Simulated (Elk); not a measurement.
Momentum density of MoPt₂ (Immm)

```
CELL_PARAMETERS angstrom
-1.37400 1.95750 4.11900
1.37400 -1.95750 4.11900
1.37400 1.95750 -4.11900
ATOMIC_POSITIONS crystal
Mo 0.00000 0.00000 0.00000
Pt 0.64700 0.64700 0.00000
Pt 0.35300 0.35300 0.00000
```

The conventional cell has a = 2.748 Å, b = 3.915 Å, c = 8.238 Å, α = 90.00°, β = 90.00°, γ = 90.00°. Mo (atom 1) is surrounded by 10 Pt at 2.68 to 2.91 Å and 2 Mo at 2.75 Å. Pt (atom 2) is surrounded by 3 Pt at 2.42 to 2.75 Å and 4 Mo at 2.68 Å.

Unless marked otherwise, the numbers come from LDA, all-electron APW+lo in Elk 11.2.3 with local patches, scalar-relativistic. k mesh 10×10×10, Fermi-Dirac smearing of 0.027 eV, RKmax 7.5. Cell and positions are as listed in the database, not relaxed. The structure is one entry of a database and needn't be the stable phase.

The momentum density of the 74 electrons in bands (cores left out) is summed up to 8 bohr⁻¹ and integrated over planes: J(p) = ∬ ρ(p) d²p⊥, in electrons a cell per bohr⁻¹, impulse approximation, no correlation correction.

What are the directional profiles (Cartesian directions)?

| p (bohr⁻¹) | J[x] | J[y] | J[z] |
| --- | --- | --- | --- |
| 0.00 | 17.269 | 16.660 | 16.890 |
| 0.25 | 16.494 | 16.613 | 16.597 |
| 0.50 | 15.049 | 15.553 | 15.018 |
| 0.75 | 13.361 | 13.592 | 13.439 |
| 1.00 | 11.826 | 11.560 | 11.901 |
| 1.25 | 9.774 | 9.535 | 9.615 |
| 1.50 | 7.505 | 7.271 | 7.689 |
| 1.75 | 5.291 | 5.392 | 5.279 |
| 2.00 | 4.007 | 4.273 | 4.017 |
| 2.25 | 3.351 | 3.319 | 3.291 |
| 2.50 | 2.740 | 2.579 | 2.621 |
| 2.75 | 2.220 | 2.156 | 2.196 |
| 3.00 | 1.803 | 1.861 | 1.826 |
| 3.25 | 1.616 | 1.632 | 1.635 |
| 3.50 | 1.506 | 1.491 | 1.497 |
| 3.75 | 1.403 | 1.397 | 1.392 |
| 4.00 | 1.309 | 1.309 | 1.312 |

How many electrons have |p| along the first direction under 4 bohr⁻¹?

Twice the area under J[x] is 53.62 (the cutoff trims the planes, and the coarse grid in p adds an error of a per cent or so) of 74; the rest lies at higher momentum, in the tails that orthogonality to the cores and any tightly bound shells give, or beyond the cutoff.

Caveats: coarse k mesh; no spin-orbit coupling on heavy atoms; this read-out of Elk was held against a second program or published values on a few crystals only; momentum cutoff trims the tails of tight shells; anisotropy of a metal carries mesh noise.

Cost: the Elk run behind this (3 atoms in its input, one SCF iteration) took 5.3 min of wall time on 2 threads of Intel Xeon 6975P-C (Granite Rapids). The command was `OMP_NUM_THREADS=2 elk`. The host was shared, so the time is rough.
